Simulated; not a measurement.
**Band structure of ScS**

```xyz
2
Lattice="0.0000 2.6088 2.6088 2.6088 0.0000 2.6088 2.6088 2.6088 0.0000" Properties=species:S:1:pos:R:3 pbc="T T T"
Sc    2.6088    2.6088    2.6088
S     0.0000    0.0000    0.0000
```

Atom numbers follow the list: Sc1, S2.

The cell is the one relaxed in the Materials Project (mp-1476), not relaxed further here; entries there can be hypothetical.

Spin polarisation is left out, and whether a magnetic state lies lower isn't shown here.

All numbers below come from an electronic-structure code, DFT, PBE, all-electron LAPW, scalar-relativistic.

The runs use a Γ-centred 11×11×11 k mesh, Fermi–Dirac smearing of 0.05 eV, basis error target 0.25 meV/atom, no spin polarisation.

Points in fractions of the reciprocal vectors of this cell: Γ (0, 0, 0), X (0.5, 0, 0.5), U (0.625, 0.25, 0.625), K (0.375, 0.375, 0.75), L (0.5, 0.5, 0.5), W (0.5, 0.25, 0.75). The path joins them by straight lines in the order Γ–X–U–K–Γ–L–W–X; legs that retrace an earlier one aren't tabulated. Energies are in eV from the Fermi level.

Metal or insulator at this level of theory?

No gap opens: metallic or semimetallic.

Tabulate bands 10 to 16, counted from the lowest band of the run, along the path.


```
k (1/Å)  point  band 10  band 11  band 12  band 13  band 14  band 15  band 16
   0.00      Γ    -3.02    -3.02    -3.02    -0.30    -0.30    -0.30     0.18
   0.30           -4.37    -3.40    -3.40    -0.64     0.29     0.43     0.43
   0.60           -5.86    -3.91    -3.91    -1.34     0.58     1.62     1.62
   0.90           -6.38    -4.17    -4.17    -1.91     0.88     2.17     2.17
   1.20      X    -6.35    -4.24    -4.24    -2.13     1.01     2.21     2.21
   1.31           -6.33    -4.42    -4.27    -1.95     1.11     2.19     2.20
   1.42           -6.27    -4.86    -4.38    -1.54     1.38     2.13     2.18
   1.52           -6.18    -5.36    -4.51    -1.03     1.80     2.03     2.13
   1.63      U    -6.05    -5.83    -4.65    -0.47     1.89     2.05     2.31
   1.81           -6.14    -5.79    -4.86     0.05     1.50     2.08     2.29
   2.00           -6.22    -5.63    -5.07     0.80     0.82     2.09     2.31
   2.18           -6.14    -5.79    -4.86     0.05     1.50     2.08     2.29
   2.37      K    -6.05    -5.83    -4.65    -0.47     1.89     2.05     2.31
   2.69           -6.60    -5.44    -4.88     1.26     1.33     1.56     1.79
   3.01           -6.00    -4.57    -4.53     0.50     0.75     1.06     1.63
   3.33           -4.34    -3.73    -3.53    -0.08     0.02     0.28     0.65
   3.64      Γ    -3.02    -3.02    -3.02    -0.30    -0.30    -0.30     0.18
   3.91           -3.98    -3.48    -3.48    -0.05    -0.05    -0.05     0.84
   4.17           -5.60    -4.23    -4.23     0.33     0.54     0.54     2.22
   4.43           -6.91    -4.77    -4.77     1.00     1.29     1.29     3.50
   4.69      L    -7.43    -4.95    -4.95     1.69     1.69     1.93     2.29
   4.90           -7.27    -5.09    -4.93     1.29     1.60     1.86     2.89
   5.11           -6.83    -5.37    -4.92     0.95     1.16     1.97     2.87
   5.33           -6.22    -5.63    -5.07     0.80     0.82     2.09     2.31
   5.54      W    -5.73    -5.73    -5.37     0.76     0.76     1.87     2.21
   5.69           -6.01    -5.36    -5.23    -0.12     1.48     1.74     2.21
   5.84           -6.20    -4.92    -4.86    -1.03     1.49     1.93     2.21
   5.99           -6.31    -4.47    -4.43    -1.79     1.18     2.15     2.21
   6.14      X    -6.35    -4.24    -4.24    -2.13     1.01     2.21     2.21
```

Time and hardware: the run behind this (2 atoms in its input) took 10 s of wall time on one thread (processor not recorded). The program was a development build.
